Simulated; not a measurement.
EuO:

```
CELL_PARAMETERS angstrom
0.00000 2.57195 2.57195
2.57195 0.00000 2.57195
2.57195 2.57195 0.00000
ATOMIC_POSITIONS crystal
Eu 0.00000 0.00000 0.00000
O 0.50000 0.50000 0.50000
```

```yaml
Program: an electronic-structure code
Task: relaxation of cell and atoms
Functional: LDA
Potentials_or_basis: built-in PAW
Cutoff: "420 eV (not typed: the program's choice for these potentials)"
k_mesh: 9 × 9 × 9
Occupations: fermi-dirac, width 0.05 eV
Spin: collinear spin, ferromagnetic start
Starting_moments: "[7.0, 0.0] μB"
```

At the start: volume 17.01 Å³/atom.

Task: How do energy, volume and symmetry change on relaxing?

Result: It ends after 7 steps and the volume is 14.72 Å³/atom (-13.5 %); space group Fm-3m (No. 225, to 0.05 Å); moment 6.81 μB per cell.

Step by step:
| step | energy change (eV) | largest force (eV/Å) | volume (Å³) |
| --- | --- | --- | --- |
| 1 | 0.0000 | 0.0000 | 34.03 |
| 2 | -0.2250 | 0.0000 | 29.29 |
| 3 | -0.2245 | 0.0000 | 29.63 |
| 4 | -0.2249 | 0.0000 | 29.55 |
| 5 | -0.2153 | 0.0000 | 29.55 |
| 6 | -0.2159 | 0.0000 | 29.44 |
| 7 | -0.2155 | 0.0000 | 29.44 |

Final structure:
```yaml
crystal:
  lattice:
    - [0.00000, 2.45068, 2.45068]
    - [2.45068, 0.00000, 2.45068]
    - [2.45068, 2.45068, 0.00000]
  atoms:
    - { symbol: Eu, position: [0.00000, 0.00000, 0.00000] }
    - { symbol: O, position: [0.50000, 0.50000, 0.50000] }
```

Caveat: the plane-wave basis is chosen anew once the cell has moved, so the energies of steps on either side of that aren't comparable; the pressure holds a Pulay correction of +0.6 GPa for the finite cutoff; the volume moved by -13 % from the deposited cell, more than functionals usually miss; a cell with one magnetic atom can't hold antiferromagnetic order, which such compounds often take; without U or exact exchange the f levels are misplaced, which can close gaps and shift moments and volumes; the PAW data sets come from PBE, with cores solved anew for the run's functional, which leaves a small shift of forces and pressure.

Cost: the LDA cell relaxation behind this (2 atoms in its input) took 7.8 s (wall time) on 2 threads of Arm Neoverse V2, with a peak memory of 0.32 GiB. Launch command: `dft run input.yaml --threads 2 --pin off --max-ram 5120MiB --backend cpu --events-out ev --progress --plain --runs-dir out`. The host was shared with other jobs. The program was a development build.
